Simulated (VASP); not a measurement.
# TaS2: single point with PBE

Crystal: TaS2.

```
Ta S
1.0
     1.66881    0.96349    6.32841
    -1.66881    0.96349    6.32841
     0.00000   -1.92698    6.32841
Ta S
1 2
Direct
  0.16365 0.16694 0.16935
  0.43277 0.41370 0.41052
  0.57900 0.56938 0.59627
```

The cell comes from a database or a generator and needn't be the stable form of this composition.

The cell isn't the ideal one: atoms moved at random, drawn with an rms of 0.05 Å.

```json
{
  "Program": "VASP 6.6.1",
  "Task": "single point",
  "Functional": "PBE",
  "Potentials or basis": "VASP PAW PBE potentials, release 64 (Ta_pv, S)",
  "Cutoff": "520 eV",
  "k mesh": "9 × 9 × 9",
  "Occupations": "fermi-dirac, width 0.05 eV",
  "Spin": "no spin polarisation",
  "Further INCAR settings": "ALGO = Normal; EDIFF = 1e-07; NBANDS = 18"
}
```

```json
{
  "Pressure": "2.1 GPa",
  "Largest force": "0.519 eV/Å",
  "Band gap on the k mesh": "none (metal or under the smearing width)"
}
```

Forces on the atoms (eV/Å):
```
Ta   0.426 -0.036  0.104
S   -0.277 -0.190 -0.396
S   -0.150  0.225  0.293
```

Stress tensor (GPa, compression positive):
```
1.26 0.41 0.50
0.41 1.34 1.63
0.50 1.63 3.74
```

Levels at points of the mesh, in eV from the Fermi level:
```
           k point  band 9  band 10  band 11  band 12  band 13  band 14  band 15  band 16
(0.00, 0.00, 0.00)   -1.52    -1.28    -0.50     0.78     3.05     3.30     3.42     3.54
```

It took 14 min on 1 thread of AMD EPYC 9R45 (Zen 5), on a shared host, peak memory 0.59 GiB.

Spin-orbit coupling is left out, which matters for the levels of Ta.
